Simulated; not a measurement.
## Li: enthalpy against pressure

Li, Fm-3m, a = 4.376 Å. This isn't the element's structure at ambient conditions. The program: r2SCAN, PAW, 500 eV, Γ-centred 16×16×16 mesh on 1 atom, Gaussian smearing 0.10 eV; no spin polarisation. The cell is relaxed at each pressure, and no other structure is tried, so the rows at high pressure may lie past a change of phase. y is the enthalpy over the state at zero pressure; there V0 = 20.955 Å³/atom. The pressures are the targets, met within 0.04 GPa.

| P (GPa) | y (eV/atom) |
| --- | --- |
| -1.0 | -0.1365 |
| 0.0 | 0.0000 |
| 1.0 | 0.1263 |
| 4.0 | 0.4652 |
| 12.0 | 1.2110 |
| 25.0 | 2.1901 |
| 50.0 | ? |
| 90.0 | 5.6305 |

Q: Fit y = c1 P + c2 P² + c3 P³ to the other rows, say what c1 and c2 mean, and predict the missing value.

A: Least squares on the rows shown. y = 0.11835 P − 0.0014719 P² + 9.4662×10⁻⁶ P³. Since dH/dP = V, c1 is V0: 0.11835 eV/GPa × 160.2 = 18.960 Å³ against 20.955; c2 = −V0/(2B0) gives B0 = 40 GPa, where a Birch–Murnaghan fit to the volumes of the same runs (not shown) gives 12.8 GPa. The volume falls by 67 % over the range, most steeply at the start, which a cubic can't follow: here c1 isn't V0 and c2 doesn't give B0. Above P = −c2/(3 c3) = 52 GPa the cubic's slope, the volume, would rise with pressure, so the form fails there. With a term in P⁴ added, the coefficient of P becomes 0.1281, 8 % more, which shows how far this figure hangs on the form. At P = 50.0 the fit asked for gives 3.4210 eV/atom. The run gave 3.6988 eV/atom, so the fit is 0.2778 eV/atom too low, 4.8 % of the span of the series, against an rms of 0.0114 eV/atom on the fitted rows. With a term in P⁴ added, a fit to the same known rows predicts 4.3790 eV/atom, which misses by about as much or more on the other side: the known rows don't fix the higher terms.

The mesh isn't the same in all rows (16×16×16, 18×18×18, 20×20×20, 22×22×22).

Cost: 8 of the runs behind this took 1 to 13 s of wall time each (median 9.5 s), on 1 to 4 threads of AMD EPYC 9R45 (Zen 5) or Arm Neoverse V2. For example: r2SCAN cell relaxation, 1 s on 4 threads. Launch command of the longest: `dft run input.yaml --threads 1 --pin off --max-ram 2560MiB --backend cpu --events-out ev --progress --plain --runs-dir out`. The hosts were shared, so the times are rough. The program was a development build.
